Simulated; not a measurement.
**GaN: the effect of functional**

GaN:

```
CELL_PARAMETERS angstrom
3.11508 0.00000 0.00000
-1.55754 2.69774 0.00000
0.00000 0.00000 5.06054
ATOMIC_POSITIONS crystal
Ga 0.66667 0.33333 0.50000
Ga 0.33333 0.66667 0.00000
N 0.66667 0.33333 0.87500
N 0.33333 0.66667 0.37500
```

The cell isn't the ideal one: volume scaled by 0.94.

Alike in all runs:

* Program: an electronic-structure code
* Task: single point
* Potentials or basis: all-electron LAPW, scalar-relativistic
* Cutoff: 413 eV (chosen from the basis error)
* Basis error allowed: 0.002 eV/atom
* k mesh: 10 × 10 × 5
* Occupations: fermi-dirac, width 0.05 eV
* Spin: no spin polarisation

| functional | gap on the mesh (eV) | pressure (GPa) | largest force (eV/Å) |
| --- | --- | --- | --- |
| LDA | ? | ? | ? |
| PBEsol | 2.33 | 14.7 | 0.15 |
| r2SCAN | 2.84 | 15.4 | 0.16 |

Problem. What does the run with functional LDA give?

Solution. gap on the mesh 2.40 eV; pressure 8.8 GPa; largest force 0.14 eV/Å.

Wall times with 4 atoms in the input: PBEsol single point, 22 s; LDA single point, 23 s; r2SCAN single point, 27 s. They ran on 2 threads of Arm Neoverse V2. This isn't a like-for-like benchmark. The hosts were shared, and the program was a development build.
